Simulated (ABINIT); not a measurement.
# CdTe (F-43m) in ABINIT: settings compared

The runs below take CdTe through equation of state, with PBEsol, r2SCAN.

All numbers are computed with ABINIT 10.8.3 (patched build); they aren't measurements. Logs are shortened: lines on timing, memory, paths and dates and some standing lists are left out, and cuts for length are marked. The log counts tension as positive stress, the text compression.

**Measured values to compare with.**

From “Multiscale insight into the Cd1-xZnxTe vibrational-mechanical properties -- High-pressure experiments and ab initio calculations”, 2023, arxiv:2306.14539, for a powder of CdTe: bulk modulus 42 ± 2 GPa.

How close the calculation comes is told below.

**1. Starting point**

It takes space group F-43m (No. 216, cubic). The conventional cell has a = 6.410 Å, b = 6.410 Å, c = 6.410 Å, α = 90.00°, β = 90.00°, γ = 90.00°. Around Te (site symmetry -43m) lie 4 Cd at 2.78 Å. Around Cd (site symmetry -43m) lie 4 Te at 2.78 Å.

**2. Equation of state, PBEsol**

run.abi reads:

```
# Datasets: one volume each
ndtset 7
getwfk -1
scalecart1 3*0.9795861087
scalecart2 3*0.9864848297
scalecart3 3*0.9932883884
scalecart4 3*1.0000000000
scalecart5 3*1.0066227096
scalecart6 3*1.0131594038
scalecart7 3*1.0196128224

# Pseudopotentials
pp_dirpath "./"
pseudos "Te.GGA_PBE-JTH.xml, Cd.GGA_PBE-JTH.xml"

# Structure
acell 3*1.0 Angstrom
rprim
     0.0000000000     3.2050000000     3.2050000000
     3.2050000000     0.0000000000     3.2050000000
     3.2050000000     3.2050000000     0.0000000000
ntypat 2
znucl 52 48
natom 2
typat 1 2
xred
     0.7500000000     0.7500000000     0.7500000000
     0.0000000000     0.0000000000     0.0000000000

# Plane-wave basis
ecut 22.0
pawecutdg 44.0
pawxcdev 0

# k points
kptopt 1
ngkpt 7 7 7
nshiftk 1
shiftk 0.0 0.0 0.0

# Exchange and correlation
ixc -116133

# Bands and occupations
nband 13
occopt 3
tsmear 0.05 eV

# SCF cycle
nstep 100
tolvrs 1.0e-9

# Output
iomode 3
prtwf 1
prtden 0
prteig 0
prtebands 0
```

Potentials or basis: JTH PAW PBE v2.0.

Command:

```bash
$ abinit run.abi > log 2>&1
```

run.abo:

```text
.Version 10.8.3 of ABINIT
 DATASET    1 : space group F-4 3 m (#216); Bravais cF (face-center cubic)
================================================================================
 Values of the parameters that define the memory need for DATASET  1.
     intxc =       0    ionmov =       0      iscf =      17    lmnmax =      18
     lnmax =       6     mgfft =      36  mpssoang =       3    mqgrid =    3001
     natom =       2  nloc_mem =       2    nspden =       1   nspinor =       1
    nsppol =       1      nsym =      24    n1xccc =       1    ntypat =       2
    occopt =       3   xclevel =       2
       mpw =        2075          nfft =       46656          nkpt =          20
 PAW method is used; the additional fine FFT grid is defined by:
   mgfftf=        54    nfftf =    157464
================================================================================
================================================================================
[... 71 lines left out ...]
 DATASET    7 : space group F-4 3 m (#216); Bravais cF (face-center cubic)
================================================================================
 Values of the parameters that define the memory need for DATASET  7.
     intxc =       0    ionmov =       0      iscf =      17    lmnmax =      18
     lnmax =       6     mgfft =      40  mpssoang =       3    mqgrid =    3001
     natom =       2  nloc_mem =       2    nspden =       1   nspinor =       1
    nsppol =       1      nsym =      24    n1xccc =       1    ntypat =       2
    occopt =       3   xclevel =       2
       mpw =        2334          nfft =       64000          nkpt =          20
 PAW method is used; the additional fine FFT grid is defined by:
   mgfftf=        54    nfftf =    157464
================================================================================
================================================================================

--------------------------------------------------------------------------------
------------- Echo of variables that govern the present computation ------------
--------------------------------------------------------------------------------
 -outvars: echo values of preprocessed input variables --------
            acell      1.8897261259E+00  1.8897261259E+00  1.8897261259E+00 Bohr
              amu      1.27600000E+02  1.12411000E+02
             ecut      2.20000000E+01 Hartree
           getwfk          -1
              ixc     -116133
           jdtset        1    2    3    4    5    6    7
         kptrlatt        7    0    0      0    7    0      0    0    7
          kptrlen1     5.87330504E+01
          kptrlen2     5.91466770E+01
          kptrlen3     5.95545980E+01
          kptrlen4     5.99570062E+01
          kptrlen5     6.03540840E+01
          kptrlen6     6.07460046E+01
          kptrlen7     6.11329323E+01
            natom           2
            nband          13
[... 131 lines left out ...]
 Pseudopotential format is: paw10
 basis_size (lnmax)=  6 (lmn_size= 18), orbitals=   0   0   1   1   2   2
 Spheres core radius: rc_sph= 2.50233826
 Shapefunction is BESSEL type: shapef(r,l)=aa(1,l)*jl(q(1,l)*r)+aa(2,l)*jl(q(2,l)*r)
 Radius for shape functions =  2.31074885
 Compensation charge density is not taken into account in XC energy/potential

   2.44797133E+03                                ecore*ucvol(ha*bohr**3)
--------------------------------------------------------------------------------

================================================================================

--- !BeginCycle
iteration_state: {dtset: 1, }
solver: {iscf: 17, nstep: 100, nline: 4, wfoptalg: 10, }
tolerances: {tolvrs: 1.00E-09, }
...
[... 545 lines left out ...]
 getcut: wavevector=  0.0000  0.0000  0.0000  ngfft=  40  40  40
         ecut(hartree)=     22.000   => boxcut(ratio)=   2.21178

 getcut : COMMENT -
  Note that boxcut > 2.2 ; recall that boxcut=Gcut(box)/Gcut(sphere) = 2
  is sufficient for exact treatment of convolution.
  Such a large boxcut is a waste : you could raise ecut
  e.g. ecut=   26.905802 Hartrees makes boxcut=2

 Fine grid specifications (used for densities):

 getcut: wavevector=  0.0000  0.0000  0.0000  ngfft=  54  54  54
         ecut(hartree)=     44.000   => boxcut(ratio)=   2.11207
--------------------------------------------------------------------------------
[... 737 lines left out ...]
-Cartesian components of stress tensor (GPa)         [Pressure= -7.4992E-01 GPa]
- sigma(1 1)=  7.49918043E-01  sigma(3 2)=  0.00000000E+00
- sigma(2 2)=  7.49918043E-01  sigma(3 1)=  0.00000000E+00
- sigma(3 3)=  7.49918043E-01  sigma(2 1)=  0.00000000E+00

== END DATASET(S) ==============================================================
================================================================================

 -outvars: echo values of variables after computation  --------
            acell      1.8897261259E+00  1.8897261259E+00  1.8897261259E+00 Bohr
           etotal1    -5.5919683435E+01
           etotal2    -5.5921115818E+01
           etotal3    -5.5922167310E+01
           etotal4    -5.5922878644E+01
           etotal5    -5.5923285134E+01
           etotal6    -5.5923419273E+01
           etotal7    -5.5923309714E+01
            fcart1    -0.0000000000E+00 -0.0000000000E+00 -0.0000000000E+00
                      -0.0000000000E+00 -0.0000000000E+00 -0.0000000000E+00
            fcart2    -0.0000000000E+00 -0.0000000000E+00 -0.0000000000E+00
                      -0.0000000000E+00 -0.0000000000E+00 -0.0000000000E+00
            fcart3     1.3987074801E-30 -3.8821931228E-47 -1.3987074801E-30
                      -1.3987074801E-30  3.8821931228E-47  1.3987074801E-30
            fcart4     7.0064923216E-46  1.3893198988E-30 -2.7786397975E-30
                       0.0000000000E+00 -1.3893198988E-30  2.7786397975E-30
            fcart5     2.7603587432E-30  2.7603587432E-30 -8.2810762295E-30
                      -2.7603587432E-30 -2.7603587432E-30  8.2810762295E-30
[... 38 lines left out ...]
                       0.0000000000E+00  0.0000000000E+00  0.0000000000E+00
           xangst1     4.7093602176E+00  4.7093602176E+00  4.7093602176E+00
                       0.0000000000E+00  0.0000000000E+00  0.0000000000E+00
           xangst2     4.7425258188E+00  4.7425258188E+00  4.7425258188E+00
                       0.0000000000E+00  0.0000000000E+00  0.0000000000E+00
           xangst3     4.7752339272E+00  4.7752339272E+00  4.7752339272E+00
                       0.0000000000E+00  0.0000000000E+00  0.0000000000E+00
           xangst4     4.8075000000E+00  4.8075000000E+00  4.8075000000E+00
                       0.0000000000E+00  0.0000000000E+00  0.0000000000E+00
           xangst5     4.8393386764E+00  4.8393386764E+00  4.8393386764E+00
                       0.0000000000E+00  0.0000000000E+00  0.0000000000E+00
           xangst6     4.8707638338E+00  4.8707638338E+00  4.8707638338E+00
                       0.0000000000E+00  0.0000000000E+00  0.0000000000E+00
           xangst7     4.9017886437E+00  4.9017886437E+00  4.9017886437E+00
                       0.0000000000E+00  0.0000000000E+00  0.0000000000E+00
             xred      7.5000000000E-01  7.5000000000E-01  7.5000000000E-01
                       0.0000000000E+00  0.0000000000E+00  0.0000000000E+00
 Calculation completed.
```

It took 4.7 min on 1 thread of Arm Neoverse V2, shared host; peak memory 0.18 GiB.

What came out:

- Equilibrium volume: 34.26 Å³/atom
- Bulk modulus: 42 GPa
- Pressure derivative of the bulk modulus: 4.8

Energy against volume, from the lowest point:
```
volume (Å³/atom)  energy (meV/atom)
          30.947              50.83
          31.605              31.34
          32.263              17.03
          32.922               7.36
          33.580               1.83
          34.239               0.00
          34.897               1.49
```

Caveat: pressures at fixed basis lie under the slope of the energies; the PAW data sets were made with another functional, which shifts forces and pressure a little. Spin-orbit coupling is left out, which matters for the levels of Te.

**3. Equation of state, r2SCAN**

Edit run.abi of step 2 so:

```diff
@@ -30,5 +30,4 @@
 # Plane-wave basis
-ecut 22.0
-pawecutdg 44.0
-pawxcdev 0
+ecut 26.0
+pawecutdg 48.0
 
@@ -41,3 +40,5 @@
 # Exchange and correlation
-ixc -116133
+ixc -497498
+usekden 1
+pawxcdev 0
 
@@ -50,3 +51,3 @@
 nstep 100
-tolvrs 1.0e-9
+tolvrs 1.0e-7
```

Potentials or basis: JTH PAW PBE v2.0.

Command:

```bash
$ abinit run.abi > log 2>&1
```

run.abo:

```text
.Version 10.8.3 of ABINIT
 DATASET    1 : space group F-4 3 m (#216); Bravais cF (face-center cubic)
================================================================================
 Values of the parameters that define the memory need for DATASET  1.
     intxc =       0    ionmov =       0      iscf =      17    lmnmax =      18
     lnmax =       6     mgfft =      40  mpssoang =       3    mqgrid =    3001
     natom =       2  nloc_mem =       2    nspden =       1   nspinor =       1
    nsppol =       1      nsym =      24    n1xccc =       1    ntypat =       2
    occopt =       3   xclevel =       2
       mpw =        2677          nfft =       64000          nkpt =          20
 PAW method is used; the additional fine FFT grid is defined by:
   mgfftf=        54    nfftf =    157464
================================================================================
================================================================================
[... 71 lines left out ...]
 DATASET    7 : space group F-4 3 m (#216); Bravais cF (face-center cubic)
================================================================================
 Values of the parameters that define the memory need for DATASET  7.
     intxc =       0    ionmov =       0      iscf =      17    lmnmax =      18
     lnmax =       6     mgfft =      45  mpssoang =       3    mqgrid =    3001
     natom =       2  nloc_mem =       2    nspden =       1   nspinor =       1
    nsppol =       1      nsym =      24    n1xccc =       1    ntypat =       2
    occopt =       3   xclevel =       2
       mpw =        3002          nfft =       91125          nkpt =          20
 PAW method is used; the additional fine FFT grid is defined by:
   mgfftf=        60    nfftf =    216000
================================================================================
================================================================================

--------------------------------------------------------------------------------
------------- Echo of variables that govern the present computation ------------
--------------------------------------------------------------------------------
 -outvars: echo values of preprocessed input variables --------
            acell      1.8897261259E+00  1.8897261259E+00  1.8897261259E+00 Bohr
              amu      1.27600000E+02  1.12411000E+02
             ecut      2.60000000E+01 Hartree
           getwfk          -1
              ixc     -497498
           jdtset        1    2    3    4    5    6    7
         kptrlatt        7    0    0      0    7    0      0    0    7
          kptrlen1     5.87330504E+01
          kptrlen2     5.91466770E+01
          kptrlen3     5.95545980E+01
          kptrlen4     5.99570062E+01
          kptrlen5     6.03540840E+01
          kptrlen6     6.07460046E+01
          kptrlen7     6.11329323E+01
            natom           2
            nband          13
           ndtset           7
            ngfft1         40      40      40
            ngfft2         40      40      40
            ngfft3         40      40      40
            ngfft4         40      40      40
            ngfft5         40      40      40
            ngfft6         40      40      40
            ngfft7         45      45      45
          ngfftdg1         54      54      54
          ngfftdg2         54      54      54
          ngfftdg3         54      54      54
          ngfftdg4         54      54      54
          ngfftdg5         54      54      54
          ngfftdg6         60      60      60
          ngfftdg7         60      60      60
[... 73 lines left out ...]

 chkinp: Checking input parameters for consistency, jdtset=   2.
[... 36 lines left out ...]
 getcut: wavevector=  0.0000  0.0000  0.0000  ngfft=  54  54  54
         ecut(hartree)=     48.000   => boxcut(ratio)=   2.06430

--- Pseudopotential description ------------------------------------------------
- pspini: atom type   1  psp file is ./Te.GGA_PBE-JTH.xml
 Pseudopotential format is: paw10
 basis_size (lnmax)=  4 (lmn_size=  8), orbitals=   0   0   1   1
 Spheres core radius: rc_sph= 2.31107438
 Shapefunction is SIN type: shapef(r)=[sin(pi*r/rshp)/(pi*r/rshp)]**2
 Radius for shape functions =  2.10488624
 Compensation charge density is not taken into account in XC energy/potential

- pspini: atom type   2  psp file is ./Cd.GGA_PBE-JTH.xml
 Pseudopotential format is: paw10
 basis_size (lnmax)=  6 (lmn_size= 18), orbitals=   0   0   1   1   2   2
 Spheres core radius: rc_sph= 2.50233826
 Shapefunction is BESSEL type: shapef(r,l)=aa(1,l)*jl(q(1,l)*r)+aa(2,l)*jl(q(2,l)*r)
 Radius for shape functions =  2.31074885
 Compensation charge density is not taken into account in XC energy/potential

   2.44797133E+03                                ecore*ucvol(ha*bohr**3)
--------------------------------------------------------------------------------

================================================================================

--- !BeginCycle
iteration_state: {dtset: 1, }
solver: {iscf: 17, nstep: 100, nline: 4, wfoptalg: 10, }
tolerances: {tolvrs: 1.00E-07, }
...
[... 937 lines left out ...]
 getcut: wavevector=  0.0000  0.0000  0.0000  ngfft=  60  60  60
         ecut(hartree)=     48.000   => boxcut(ratio)=   2.21690

 getcut : COMMENT -
  Note that boxcut > 2.2 ; recall that boxcut=Gcut(box)/Gcut(sphere) = 2
  is sufficient for exact treatment of convolution.
  Such a large boxcut is a waste : you could raise ecut
  e.g. ecut=   58.975672 Hartrees makes boxcut=2

--------------------------------------------------------------------------------

-inwffil : will read wavefunctions from disk file runo_DS5_WFK.nc

================================================================================
[... 186 lines left out ...]
 getcut: wavevector=  0.0000  0.0000  0.0000  ngfft=  60  60  60
         ecut(hartree)=     48.000   => boxcut(ratio)=   2.20287

 getcut : COMMENT -
  Note that boxcut > 2.2 ; recall that boxcut=Gcut(box)/Gcut(sphere) = 2
  is sufficient for exact treatment of convolution.
  Such a large boxcut is a waste : you could raise ecut
  e.g. ecut=   58.231488 Hartrees makes boxcut=2

--------------------------------------------------------------------------------

-inwffil : will read wavefunctions from disk file runo_DS6_WFK.nc

================================================================================
[... 155 lines left out ...]
-Cartesian components of stress tensor (GPa)         [Pressure=  2.9835E-01 GPa]
- sigma(1 1)= -2.98348150E-01  sigma(3 2)=  0.00000000E+00
- sigma(2 2)= -2.98348150E-01  sigma(3 1)=  0.00000000E+00
- sigma(3 3)= -2.98348150E-01  sigma(2 1)=  0.00000000E+00

== END DATASET(S) ==============================================================
================================================================================

 -outvars: echo values of variables after computation  --------
            acell      1.8897261259E+00  1.8897261259E+00  1.8897261259E+00 Bohr
           etotal1    -1.4512699513E+01
           etotal2    -1.4514674650E+01
           etotal3    -1.4516233278E+01
           etotal4    -1.4517416777E+01
           etotal5    -1.4518263300E+01
           etotal6    -1.4518825821E+01
           etotal7    -1.4519098695E+01
            fcart1    -9.0769430815E-29 -9.0769430815E-29  2.7230829244E-28
                       9.0769430815E-29  9.0769430815E-29 -2.7230829244E-28
            fcart2     3.9089677148E-47 -1.4083540435E-30 -3.9089677148E-47
                      -3.9089677148E-47  1.4083540435E-30  3.9089677148E-47
            fcart3    -8.9517278727E-29 -4.4758639364E-29  1.7903455745E-28
                       8.9517278727E-29  4.4758639364E-29 -1.7903455745E-28
            fcart4    -2.2229118380E-29  1.4988248796E-46  2.2229118380E-29
                       2.2229118380E-29 -1.4988248796E-46 -2.2229118380E-29
            fcart5    -2.7603587432E-30 -2.7603587432E-30  8.2810762295E-30
                       2.7603587432E-30  2.7603587432E-30 -8.2810762295E-30
[... 38 lines left out ...]
                       0.0000000000E+00  0.0000000000E+00  0.0000000000E+00
           xangst1     4.7093602176E+00  4.7093602176E+00  4.7093602176E+00
                       0.0000000000E+00  0.0000000000E+00  0.0000000000E+00
           xangst2     4.7425258188E+00  4.7425258188E+00  4.7425258188E+00
                       0.0000000000E+00  0.0000000000E+00  0.0000000000E+00
           xangst3     4.7752339272E+00  4.7752339272E+00  4.7752339272E+00
                       0.0000000000E+00  0.0000000000E+00  0.0000000000E+00
           xangst4     4.8075000000E+00  4.8075000000E+00  4.8075000000E+00
                       0.0000000000E+00  0.0000000000E+00  0.0000000000E+00
           xangst5     4.8393386764E+00  4.8393386764E+00  4.8393386764E+00
                       0.0000000000E+00  0.0000000000E+00  0.0000000000E+00
           xangst6     4.8707638338E+00  4.8707638338E+00  4.8707638338E+00
                       0.0000000000E+00  0.0000000000E+00  0.0000000000E+00
           xangst7     4.9017886437E+00  4.9017886437E+00  4.9017886437E+00
                       0.0000000000E+00  0.0000000000E+00  0.0000000000E+00
             xred      7.5000000000E-01  7.5000000000E-01  7.5000000000E-01
                       0.0000000000E+00  0.0000000000E+00  0.0000000000E+00
 Calculation completed.
```

Wall time 11 min (1 thread of Arm Neoverse V2, shared host); peak memory 0.27 GiB.

What came out:

```yaml
Equilibrium_volume: "35.34 Å³/atom (rough: see the caveat)"
Bulk_modulus: 40 GPa (rough)
```

Energy against volume, from the lowest point:
| volume (Å³/atom) | energy (meV/atom) |
| --- | --- |
| 30.947 | 87.07 |
| 31.605 | 60.19 |
| 32.263 | 38.99 |
| 32.922 | 22.88 |
| 33.580 | 11.37 |
| 34.239 | 3.71 |
| 34.897 | 0.00 |

Caveat: pressures at fixed basis lie under the slope of the energies; the minimum lies near or beyond the end of the volumes run; the PAW data sets were made with another functional, which shifts forces and pressure a little.

**4. How close it comes**

Step 2. Measured bulk modulus of CdTe: 42 GPa (powder; quoted in “Multiscale insight into the Cd1-xZnxTe vibrational-mechanical properties -- High-pressure experiments and ab initio calculations”, 2023, arxiv:2306.14539). This calculation gives 42 GPa (-0.4 %). The fit is for a static lattice scaled at fixed shape and fixed fractional positions.
